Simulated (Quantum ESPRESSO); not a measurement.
# PbF2 (Fluorocronite) (Fm-3m) in Quantum ESPRESSO: notebook

Runs on PbF2 (Fluorocronite). Level: LDA. Tasks: phonons.

Everything below comes from runs of Quantum ESPRESSO 7.5. Logs are shortened: lines on timing, memory, paths and dates and some standing lists are left out, and cuts for length are marked.

### Step 1. Starting point

It takes space group Fm-3m (No. 225, cubic). The conventional cell has a = 5.927 Å, b = 5.927 Å, c = 5.927 Å, α = 90.00°, β = 90.00°, γ = 90.00°. Around Pb (site symmetry m-3m) lie 8 F at 2.57 Å. F (site symmetry -43m) has 4 Pb at 2.57 Å as nearest neighbours.

### Step 2. Phonons, LDA

The input, pw.in:

```
&CONTROL
  calculation = 'scf'
  prefix = 'pwscf'
  outdir = './tmp'
  pseudo_dir = './pseudo'
  tprnfor = .true.
  tstress = .true.
  disk_io = 'low'
/
&SYSTEM
  ibrav = 0
  nat = 3
  ntyp = 2
  ecutwfc = 84
  nbnd = 21
  occupations = 'smearing'
  smearing = 'fd'
  degauss = 0.00367493
/
&ELECTRONS
  conv_thr = 6d-10
  electron_maxstep = 120
  mixing_beta = 0.5
/
ATOMIC_SPECIES
Pb   207.2000 Pb.upf
F     18.9984 F.upf
CELL_PARAMETERS angstrom
   0.0000000000    2.9636600000    2.9636600000
   2.9636600000    0.0000000000    2.9636600000
   2.9636600000    2.9636600000    0.0000000000
ATOMIC_POSITIONS crystal
Pb     0.0000000000    0.0000000000    0.0000000000
F      0.7500000000    0.7500000000    0.7500000000
F      0.2500000000    0.2500000000    0.2500000000
K_POINTS automatic
4 4 4 1 1 1
```

The input, relax.in:

```
&CONTROL
  calculation = 'vc-relax'
  prefix = 'pwscf'
  outdir = './tmp'
  pseudo_dir = './pseudo'
  tprnfor = .true.
  tstress = .true.
  disk_io = 'low'
  nstep = 40
  forc_conv_thr = 0.0001
  etot_conv_thr = 1d-06
/
&SYSTEM
  ibrav = 0
  nat = 3
  ntyp = 2
  ecutwfc = 84
  nbnd = 21
  occupations = 'smearing'
  smearing = 'fd'
  degauss = 0.00367493
/
&ELECTRONS
  conv_thr = 6d-10
  electron_maxstep = 120
  mixing_beta = 0.5
/
&IONS
  ion_dynamics = 'bfgs'
/
&CELL
  cell_dynamics = 'bfgs'
  press = 0
  press_conv_thr = 0.2
/
ATOMIC_SPECIES
Pb   207.2000 Pb.upf
F     18.9984 F.upf
CELL_PARAMETERS angstrom
   0.0000000000    2.9636600000    2.9636600000
   2.9636600000    0.0000000000    2.9636600000
   2.9636600000    2.9636600000    0.0000000000
ATOMIC_POSITIONS crystal
Pb     0.0000000000    0.0000000000    0.0000000000
F      0.7500000000    0.7500000000    0.7500000000
F      0.2500000000    0.2500000000    0.2500000000
K_POINTS automatic
4 4 4 1 1 1
```

The input, scf2.in:

```
&CONTROL
  calculation = 'scf'
  prefix = 'pwscf'
  outdir = './tmp'
  pseudo_dir = './pseudo'
  tprnfor = .true.
  tstress = .true.
  disk_io = 'low'
/
&SYSTEM
  ibrav = 0
  nat = 3
  ntyp = 2
  ecutwfc = 84
  nbnd = 21
  occupations = 'fixed'
/
&ELECTRONS
  conv_thr = 1d-13
  electron_maxstep = 120
  mixing_beta = 0.5
  startingpot = 'file'
  startingwfc = 'file'
/
ATOMIC_SPECIES
Pb   207.2000 Pb.upf
F     18.9984 F.upf
CELL_PARAMETERS angstrom
   0.0000000000    2.9055353986    2.9055353986
   2.9055353986    0.0000000000    2.9055353986
   2.9055353986    2.9055353986    0.0000000000
ATOMIC_POSITIONS crystal
Pb     0.0000000000    0.0000000000    0.0000000000
F      0.7500000000    0.7500000000    0.7500000000
F      0.2500000000    0.2500000000    0.2500000000
K_POINTS automatic
4 4 4 1 1 1
```

The input, ph.in:

```
phonons of PbF2
&INPUTPH
  prefix = 'pwscf'
  outdir = './tmp'
  tr2_ph = 1d-18
  fildyn = 'dyn'
  niter_ph = 90
  alpha_mix(1) = 0.7
  epsil = .true.
/
0.0000000000 0.0000000000 0.0000000000
```

The input, dynmat.in:

```
&INPUT
  fildyn = 'dyn'
  asr = 'crystal'
  lperm = .true.
  filout = 'dynmat.disp'
  fileig = 'dynmat.eig'
/
```

The input, dynmat_lo.in:

```
&INPUT
  fildyn = 'dyn'
  asr = 'crystal'
  filout = 'dynmat_lo.disp'
  fileig = 'dynmat_lo.eig'
  q(1) = 0
  q(2) = 0
  q(3) = 1
/
```

Potentials or basis: PseudoDojo 0.4.1 SR LDA standard.

Started as:

```
OMP_NUM_THREADS=1 mpirun -n 4 pw.x -nk 2 -in pw.in > pw.out
OMP_NUM_THREADS=1 mpirun -n 4 pw.x -nk 2 -in relax.in > relax.out
OMP_NUM_THREADS=1 mpirun -n 4 pw.x -nk 2 -in scf2.in > scf2.out
OMP_NUM_THREADS=1 mpirun -n 4 ph.x -nk 2 -in ph.in > ph.out
OMP_NUM_THREADS=1 mpirun -n 1 dynmat.x -in dynmat.in > dynmat.out
OMP_NUM_THREADS=1 mpirun -n 1 dynmat.x -in dynmat_lo.in > dynmat_lo.out
```

pw.out:

```text
This program is part of the open-source Quantum ESPRESSO suite
     for quantum simulation of materials; please cite
[... 6 lines left out ...]
     using ibrav=0 with symmetry is DISCOURAGED, use correct ibrav instead

     K-points division:     npool     =       2
     Subspace diagonalization in iterative solution of the eigenvalue problem:
     a serial algorithm will be used

     --------------------
     sticks:   dense  smooth     PW     G-vecs:    dense   smooth      PW
     Min         729     729    210                18306    18306    2883
     Max         730     730    211                18307    18307    2886
     Sum        1459    1459    421                36613    36613    5769

     Using Slab Decomposition

     bravais-lattice index     =            0
     lattice parameter (alat)  =       7.9203  a.u.
     unit-cell volume          =     351.3272 (a.u.)^3
     number of atoms/cell      =            3
     number of atomic types    =            2
     number of electrons       =        28.00
     number of Kohn-Sham states=           21
     kinetic-energy cutoff     =      84.0000  Ry
     charge density cutoff     =     336.0000  Ry
     scf convergence threshold =      6.0E-10
     mixing beta               =       0.5000
     number of iterations used =            8  plain     mixing
     Exchange-correlation= SLA  PW   NOGX NOGC
                           (   1   4   0   0   0   0   0)

     celldm(1)=   7.920311  celldm(2)=   0.000000  celldm(3)=   0.000000
     celldm(4)=   0.000000  celldm(5)=   0.000000  celldm(6)=   0.000000

     crystal axes: (cart. coord. in units of alat)
               a(1) = (   0.000000   0.707107   0.707107 )
               a(2) = (   0.707107   0.000000   0.707107 )
               a(3) = (   0.707107   0.707107   0.000000 )

     reciprocal axes: (cart. coord. in units 2 pi/alat)
               b(1) = ( -0.707107  0.707107  0.707107 )
               b(2) = (  0.707107 -0.707107  0.707107 )
               b(3) = (  0.707107  0.707107 -0.707107 )

     PseudoPot. # 1 for Pb read from file:
     Pb.upf
     Pseudo is Norm-conserving + core correction, Zval = 14.0
     Generated using ONCVPSP code by D. R. Hamann
     Using radial grid of 1638 points,  6 beta functions with:
                l(1) =   0
                l(2) =   0
                l(3) =   1
                l(4) =   1
                l(5) =   2
                l(6) =   2

     PseudoPot. # 2 for F  read from file:
     F.upf
     Pseudo is Norm-conserving + core correction, Zval =  7.0
     Generated using ONCVPSP code by D. R. Hamann
     Using radial grid of  824 points,  5 beta functions with:
                l(1) =   0
                l(2) =   0
                l(3) =   1
                l(4) =   1
                l(5) =   2

     atomic species   valence    mass     pseudopotential
     Pb               14.00   207.20000     Pb( 1.00)
     F                 7.00    18.99840     F ( 1.00)

     48 Sym. Ops., with inversion, found

   Cartesian axes

     site n.     atom                  positions (alat units)
         1        Pb     tau(   1) = (   0.0000000   0.0000000   0.0000000  )
         2        F      tau(   2) = (   1.0606602   1.0606602   1.0606602  )
         3        F      tau(   3) = (   0.3535534   0.3535534   0.3535534  )

     number of k points=    10  Fermi-Dirac smearing, width (Ry)=  0.0037
                       cart. coord. in units 2pi/alat
        k(    1) = (   0.0883883   0.0883883   0.0883883), wk =   0.0625000
        k(    2) = (   0.2651650   0.2651650  -0.0883883), wk =   0.1875000
        k(    3) = (  -0.2651650  -0.2651650   0.4419417), wk =   0.1875000
        k(    4) = (  -0.0883883  -0.0883883   0.2651650), wk =   0.1875000
        k(    5) = (   0.4419417   0.0883883   0.0883883), wk =   0.1875000
        k(    6) = (  -0.0883883  -0.4419417   0.6187184), wk =   0.3750000
        k(    7) = (   0.0883883  -0.2651650   0.4419417), wk =   0.3750000
        k(    8) = (  -0.6187184   0.0883883   0.0883883), wk =   0.1875000
        k(    9) = (   0.2651650   0.2651650   0.2651650), wk =   0.0625000
        k(   10) = (  -0.2651650  -0.2651650   0.7954951), wk =   0.1875000

     Dense  grid:    36613 G-vectors     FFT dimensions: (  48,  48,  48)

     Initial potential from superposition of free atoms

     starting charge      27.9983, renormalised to      28.0000
     Starting wfcs are   17 randomized atomic wfcs +    4 random wfcs

     Self-consistent Calculation

     iteration #  1     ecut=    84.00 Ry     beta= 0.50
     Davidson diagonalization with overlap
     ethr =  1.00E-02,  avg # of iterations =  5.4

     total energy              =    -238.85917432 Ry
     estimated scf accuracy    <       0.41799711 Ry

     iteration #  2     ecut=    84.00 Ry     beta= 0.50
     Davidson diagonalization with overlap
     ethr =  1.49E-03,  avg # of iterations =  2.0

     total energy              =    -238.97726132 Ry
     estimated scf accuracy    <       0.11692189 Ry

     iteration #  3     ecut=    84.00 Ry     beta= 0.50
     Davidson diagonalization with overlap
     ethr =  4.18E-04,  avg # of iterations =  2.0

     total energy              =    -238.99766131 Ry
     estimated scf accuracy    <       0.00451882 Ry

     iteration #  4     ecut=    84.00 Ry     beta= 0.50
     Davidson diagonalization with overlap
     ethr =  1.61E-05,  avg # of iterations =  6.0

     total energy              =    -238.99812784 Ry
     estimated scf accuracy    <       0.00032095 Ry

     iteration #  5     ecut=    84.00 Ry     beta= 0.50
     Davidson diagonalization with overlap
     ethr =  1.15E-06,  avg # of iterations =  4.0

     total energy              =    -238.99816801 Ry
     estimated scf accuracy    <       0.00000995 Ry

     iteration #  6     ecut=    84.00 Ry     beta= 0.50
     Davidson diagonalization with overlap
     ethr =  3.55E-08,  avg # of iterations =  2.0

     total energy              =    -238.99816700 Ry
     estimated scf accuracy    <       0.00000962 Ry

     iteration #  7     ecut=    84.00 Ry     beta= 0.50
     Davidson diagonalization with overlap
     ethr =  3.43E-08,  avg # of iterations =  1.1

     total energy              =    -238.99816773 Ry
     estimated scf accuracy    <       0.00000058 Ry

     iteration #  8     ecut=    84.00 Ry     beta= 0.50
     Davidson diagonalization with overlap
     ethr =  2.07E-09,  avg # of iterations =  2.0

     total energy              =    -238.99816784 Ry
     estimated scf accuracy    <       0.00000002 Ry

     iteration #  9     ecut=    84.00 Ry     beta= 0.50
     Davidson diagonalization with overlap
     ethr =  5.78E-11,  avg # of iterations =  2.0

     total energy              =    -238.99816784 Ry
     estimated scf accuracy    <          5.5E-09 Ry

     iteration # 10     ecut=    84.00 Ry     beta= 0.50
     Davidson diagonalization with overlap
     ethr =  1.98E-11,  avg # of iterations =  2.0

     End of self-consistent calculation

          k = 0.0884 0.0884 0.0884 (  4579 PWs)   bands (ev):

   -15.8002 -15.1909  -9.3949  -9.3949  -9.3667  -9.3285  -9.3285  -0.1710
     2.2086   2.3101   2.3101   2.8197   2.8197   3.2551  10.8616  11.5429
    11.5429  16.0122  19.2995  19.2995  21.5559

          k = 0.2652 0.2652-0.0884 (  4579 PWs)   bands (ev):

   -15.6595 -15.3156  -9.3730  -9.3661  -9.3297  -9.3090  -9.2526  -0.9354
     1.8495   2.0440   2.3259   2.6125   3.0266   4.2469   9.9816  11.8275
    12.0442  17.1190  18.2500  19.1397  20.9825

          k =-0.2652-0.2652 0.4419 (  4558 PWs)   bands (ev):

   -15.5286 -15.4332  -9.3689  -9.3658  -9.3040  -9.3026  -9.1858  -1.2815
     1.6440   1.9121   2.2454   2.8393   2.8448   4.7499   9.8073  11.9529
    12.3640  16.2972  18.6178  19.5032  19.8736

          k =-0.0884-0.0884 0.2652 (  4582 PWs)   bands (ev):

   -15.7238 -15.2588  -9.3747  -9.3745  -9.3357  -9.3193  -9.3007  -0.6675
     1.9299   1.9610   2.5673   2.8053   2.9761   3.7790  10.1048  11.7982
    11.8679  16.6769  18.7780  19.5948  21.0628

          k = 0.4419 0.0884 0.0884 (  4580 PWs)   bands (ev):

   -15.6124 -15.3518  -9.3552  -9.3439  -9.3274  -9.3079  -9.2206  -1.2650
     1.5264   1.5666   2.9467   2.9725   3.1279   4.3098   9.5104  12.0638
    12.2754  15.0655  19.9958  20.1566  21.3193

          k =-0.0884-0.4419 0.6187 (  4557 PWs)   bands (ev):

   -15.4981 -15.4490  -9.3532  -9.3244  -9.3104  -9.2623  -9.2043  -1.6084
     1.1615   1.7539   2.4881   3.1783   3.2583   4.7643  10.1219  11.2871
    12.3147  14.6387  19.2834  20.4604  21.5391

          k = 0.0884-0.2652 0.4419 (  4567 PWs)   bands (ev):

   -15.5664 -15.3941  -9.3536  -9.3505  -9.3211  -9.2886  -9.2131  -1.3287
     1.4660   1.9003   2.3429   2.9075   3.1332   4.6049   9.9320  11.6269
    12.3086  15.6272  18.7885  20.4600  21.0337

          k =-0.6187 0.0884 0.0884 (  4561 PWs)   bands (ev):

   -15.5311 -15.4155  -9.3629  -9.3172  -9.3041  -9.2985  -9.1686  -1.6439
     1.2662   1.3173   3.0948   3.2232   3.2415   4.6426   9.3342  12.1159
    12.5295  13.8926  19.3042  20.9065  21.8131

          k = 0.2652 0.2652 0.2652 (  4570 PWs)   bands (ev):

   -15.6048 -15.3660  -9.3792  -9.3792  -9.3111  -9.3111  -9.2065  -1.0526
     1.8322   2.1535   2.1535   2.6998   2.6998   4.5566   9.7616  12.1898
    12.1898  17.7454  18.3869  18.3869  19.2576

          k =-0.2652-0.2652 0.7955 (  4555 PWs)   bands (ev):

   -15.5018 -15.4516  -9.3509  -9.3443  -9.3163  -9.2637  -9.2103  -1.4744
     1.4334   1.7482   2.3522   2.9432   3.1822   4.7655  10.2808  11.1347
    12.4667  15.2552  18.8439  20.3161  21.6263

     the Fermi energy is     7.8331 ev

!    total energy              =    -238.99816784 Ry
     estimated scf accuracy    <          1.1E-10 Ry
     smearing contrib. (-TS)   =      -0.00000000 Ry
     internal energy E=F+TS    =    -238.99816784 Ry

     The total energy is F=E-TS. E is the sum of the following terms:
     one-electron contribution =     -78.04690950 Ry
     hartree contribution      =      58.02799819 Ry
     xc contribution           =     -61.03796880 Ry
     ewald contribution        =    -157.94128773 Ry

     convergence has been achieved in  10 iterations

     Forces acting on atoms (cartesian axes, Ry/au):

     atom    1 type  1   force =     0.00000000   -0.00000000   -0.00000000
     atom    2 type  2   force =    -0.00000000    0.00000000   -0.00000000
     atom    3 type  2   force =     0.00000000   -0.00000000    0.00000000

     Total force =     0.000000     Total SCF correction =     0.000000

     Computing stress (Cartesian axis) and pressure

          total   stress  (Ry/bohr**3)                   (kbar)     P=      -45.45
  -0.00030899   0.00000000   0.00000000          -45.45        0.00        0.00
   0.00000000  -0.00030899  -0.00000000            0.00      -45.45       -0.00
   0.00000000  -0.00000000  -0.00030899            0.00       -0.00      -45.45

=------------------------------------------------------------------------------=
   JOB DONE.
=------------------------------------------------------------------------------=
```

Run time: 97 s. Hardware: 4 MPI ranks of Intel Xeon 6975P-C (Granite Rapids), shared host; peak memory 0.32 GiB.

What came out:

```
Free energy                                             : -3251.7806 eV
Relaxed volume                                          : 16.35 Å³/atom
Relaxed cell                                            : a = 4.109 Å, b = 4.109 Å, c = 4.109 Å, α = 60.00°, β = 60.00°, γ = 60.00°
Space group after relaxing (to 0.05 Å)                  : Fm-3m (No. 225)
Pressure after relaxing                                 : 0.0 GPa
Electronic dielectric tensor (diagonal)                 : 3.44
Born charges (mean of the diagonal)                     : Pb +3.23; F -1.61 e
Highest phonon frequency at Γ, LO-TO splitting left out : 262 cm⁻¹
Static dielectric tensor (diagonal)                     : 22.31
```

Step by step:
```csv
step,energy change (eV),largest force (eV/Å),pressure (GPa),volume (Å³)
1,0.0000,0.0000,-4.55,52.06
2,-0.0280,0.0000,-2.92,50.86
3,-0.0450,0.0000,-0.08,49.10
4,-0.0450,0.0000,0.01,49.06
```

Final structure:
```cif
data_structure
_symmetry_space_group_name_H-M 'P 1'
_symmetry_Int_Tables_number 1
_cell_length_a 4.1090
_cell_length_b 4.1090
_cell_length_c 4.1090
_cell_angle_alpha 60.000
_cell_angle_beta 60.000
_cell_angle_gamma 60.000
_cell_volume 49.06
loop_
_atom_site_label
_atom_site_type_symbol
_atom_site_fract_x
_atom_site_fract_y
_atom_site_fract_z
_atom_site_occupancy
Pb1 Pb 0.00000 0.00000 0.00000 1
F1 F 0.75000 0.75000 0.75000 1
F2 F 0.25000 0.25000 0.25000 1
```

Phonon frequencies in cm⁻¹ (negative: imaginary):
```csv
q point,frequencies
"(0.000, 0.000, 0.000)",-1 -1 -1 131 131 131 262 262 262
```

Electronic dielectric tensor:
```
3.44 0.00 0.00
0.00 3.44 0.00
0.00 0.00 3.44
```

Born effective charge tensors (e):
atom 1, Pb
```
3.23 0.00 0.00
0.00 3.23 0.00
0.00 0.00 3.23
```
atom 2, F
```
-1.61  0.00  0.00
 0.00 -1.61  0.00
 0.00  0.00 -1.61
```
atom 3, F
```
-1.61  0.00  0.00
 0.00 -1.61  0.00
 0.00  0.00 -1.61
```

Optical modes at Γ, degenerate ones joined, polar ones without the macroscopic field:
```csv
cm⁻¹,components,symmetry,active in,"IR intensity, summed ((D/Å)²/amu)"
131,3,T1u,IR,22.44
262,3,T2g,Raman,0.00
```

Zone-centre frequencies without and with the macroscopic field along z (cm⁻¹):
```tsv
	optical modes in rising order
without	131 131 131 262 262 262
with the field	131 131 262 262 262 334
```

Static dielectric tensor, electrons and zone-centre modes:
```
22.31  0.00  0.00
 0.00 22.31  0.00
 0.00  0.00 22.31
```

The run has no spin-orbit coupling, so splittings on Pb are missing.

[end of part 1 of 3]
